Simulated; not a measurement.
Crystal: MnBr2.

```
Br Mn
1.0
     3.82000    0.00000    0.00000
    -1.91000    3.30822    0.00000
     0.00000    0.00000    6.19000
Br Mn
2 1
Direct
  0.66667 0.33333 0.75000
  0.33333 0.66667 0.25000
  0.00000 0.00000 0.00000
```

Program: an electronic-structure code. Alike in all runs: potentials or basis built-in PAW; spin collinear, ferromagnetic start; cell as given; k mesh 8 × 8 × 5.

Q: Order these runs on this cell by their pressure, lowest first.
A. level LDA; cutoff (eV) 420; smearing fermi-dirac 0.05 eV; points for each segment of the path 14
B. level r2SCAN; cutoff (eV) 500; smearing fermi-dirac 0.05 eV; points for each segment of the path 14
C. level PBEsol; cutoff (eV) 420; smearing gaussian 0.1 eV

A: A (-3.5 GPa), C (-1.4 GPa), B (0.6 GPa).

Caveats: the PAW data sets come from PBE, with cores solved anew for the run's functional, which leaves a small shift of forces and pressure; the magnetic or orbital state may not be the lowest (some runs); this functional lacks dispersion, which binds the layers, so the pressure and a relaxed spacing across them are unreliable (some runs).

Not every run made on this cell is shown here.

Wall time of the runs with 3 atoms in the input: PBEsol single point, 9.8 s on 2 threads of Arm Neoverse V1; LDA band structure, 23 s on one thread of Intel Xeon at 2.3 GHz; r2SCAN band structure, 51 s on 2 threads of AMD EPYC 7R43 (Zen 3). The times give a sense of scale, and aren't a controlled comparison. The hosts were shared, and the program was a development build.
